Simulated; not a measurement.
Field gradients of BPO₄ from run to run

Cell of run 1: a Materials Project structure (computed, not necessarily an observed phase), taken as it stands.

Space group P3_121 (No. 152); a = 4.4610, c = 9.9120 Å, γ = 120.00°.

| site | Wyckoff | site symmetry | x | y | z |
| --- | --- | --- | --- | --- | --- |
| B | 3a | .2. | 0.4656 | 0.0000 | 0.3333 |
| P | 3b | .2. | 0.4648 | 0.0000 | 0.8333 |
| O7 | 6c | 1 | 0.7285 | 0.1355 | 0.7189 |
| O8 | 6c | 1 | 0.2820 | 0.4054 | 0.1098 |

One atom of each set is listed.

All runs are DFT with the program (plane waves and PAW, scalar-relativistic unless spin–orbit coupling is named, Γ-centred meshes, Fermi–Dirac smearing where given) in this cell.

Run 1: PBE, atoms as given; 420 eV, 5×5×2 k-points, smearing 0.02 eV.
Run 2: r2SCAN, atoms as given; 500 eV, 5×5×2 k-points, smearing 0.02 eV.
Run 3: PBE, gradients read without the response of the cores, atoms as given; 420 eV, 5×5×2 k-points, smearing 0.02 eV.

| run | P V_zz (η) | O7 V_zz (η) | O8 V_zz (η) |
| --- | --- | --- | --- |
| 1 | 1.49 (0.58) | 12.92 (0.28) | 13.02 (0.27) |
| 2 | 1.50 (0.56) | 13.01 (0.29) | 13.09 (0.27) |
| 3 | ? | ? | ? |

V_zz in 10²¹ V/m²; 3 of the 4 sets of like atoms are followed.

(1) Estimate the row of run 3.

## Answers

(1) P: 1.41 (0.57); O7: 13.31 (0.28); O8: 13.41 (0.27). It lies nearest to run 2, from whose tensors on these sites it differs by 0.34 at most (largest principal value of the difference, on O8). Taken one at a time, the response of the cores moves the tensors on these sites by up to 0.39 (largest principal value of the change, on O8), the functional (r2SCAN with its higher cutoff) by 0.15 (O8).

In runs 1, 2, 3 the atoms aren't at the calculated equilibrium (largest force 0.72, 0.29, 0.72 eV/Å). The cell isn't the equilibrium one in runs 1, 3 (calculated pressure 10, 10 GPa), and the entry's cell may itself be off.

Run times: 3 timed runs behind this (inputs of 18 atoms) took 34 to 69 s of wall time each, on one thread of Arm Neoverse N1. Launch command: `dft run input.yaml --threads 1 --pin off --max-ram 2560MiB --backend cpu --events-out ev --progress --plain --runs-dir out`. The hosts were shared, so the times are rough. The program was a development build.
